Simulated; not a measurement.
A crystal relaxed with r2SCAN has space group P2_1/m (No. 11) and a = 4.303 Å, b = 3.638 Å, c = 5.964 Å, β = 109.0°.

```tsv
atom	site	x	y	z
Xx	2e	0.3318	0.7500	0.6888
H	2e	0.0200	0.2500	0.9223
O	2e	0.2339	0.2500	0.4492
O	2e	0.2497	0.2500	0.9382
```

The r2SCAN gap is indirect, 4.78 eV (B to Γ), below the direct gap of 4.84 eV at Γ. HSE06 gives an indirect gap of 5.78 eV, from B to Γ; the least direct gap is 5.84 eV at Γ. PBE gives an indirect gap of 4.24 eV, from B to Γ; the least direct gap is 4.31 eV at Γ. Meshes: r2SCAN 6×8×4, HSE06 4×4×4, PBE 6×8×4. r2SCAN's ε∞ is 3.5, 3.6 and 3.3 along x, y and z.

Q: Which element is Xx?
A. Lu
B. Sc
C. La
D. Y

A: D. Xx is Y: an 8-atom cell of YO₂H (P2_1/m) from a materials database. Y is surrounded by 7 O at 2.27–2.45 Å; H is surrounded by 1 O at 0.96 Å; O is surrounded by 4 Y at 2.27–2.30 Å; O is surrounded by 1 H at 0.96 Å and 3 Y at 2.36–2.45 Å.

No spin polarisation and no zero-point or thermal motion.

The runs are scalar-relativistic, without spin-orbit coupling.

The meshes of the hybrids are coarse, so their gaps aren't converged to the digits shown.

Timing: 7 timed runs behind this (inputs of 8 atoms) took 6.4 s to 2 min of wall time each (median 37 s), on 4 threads of Intel Xeon Platinum 8375C (Ice Lake). Of these: PBE band structure, 6.4 s; HSE06 single point, 86 s. The times give a sense of scale, and aren't a controlled comparison. The hosts were shared, so the times are rough. The program was a development build.
